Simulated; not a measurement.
**AgBr: changes ranked by their effect on the pressure**

```
CELL_PARAMETERS angstrom
0.00000 2.88605 2.88605
2.88605 0.00000 2.88605
2.88605 2.88605 0.00000
ATOMIC_POSITIONS crystal
Ag 0.50000 0.50000 0.50000
Br 0.00000 0.00000 0.00000
```

Atom numbers follow the list: Ag1, Br2.

The cell is COD entry 9011682, as deposited and not checked against the literature; nothing was relaxed.

All numbers below come from DFT, PBE, all-electron LAPW, scalar-relativistic.

Numerical set-up: a Γ-centred 7×7×7 k mesh, Fermi–Dirac smearing of 0.03 eV, basis error target 0.5 meV/atom, no spin polarisation.

In this reference run the pressure is 1.5 GPa (positive in compression). Each change below is made alone, on the same k mesh, with fractional coordinates held unless an atom is moved; x, y and z are the Cartesian axes.

Order the changes by the shift of the pressure, most negative first.
A. functional r2scan
B. functional pbesol
C. x and y strained by -2 %, z held
D. volume scaled by 1.01
E. equal xy, yz and zx engineering shear strains of -2 %
F. volume scaled by 1.02

B (-3.8 GPa), A (-1.2 GPa), F (-0.9 GPa), D (-0.5 GPa), E (0.0 GPa), C (+2.1 GPa).

Time and hardware: 7 timed runs behind this (inputs of 2 atoms) needed 3.2 to 14 s of wall time each (median 5.5 s), on one thread of Intel Xeon 6975P-C (Granite Rapids) or Intel Xeon Platinum 8375C (Ice Lake), where recorded. Some hosts were shared, and the program was a development build.
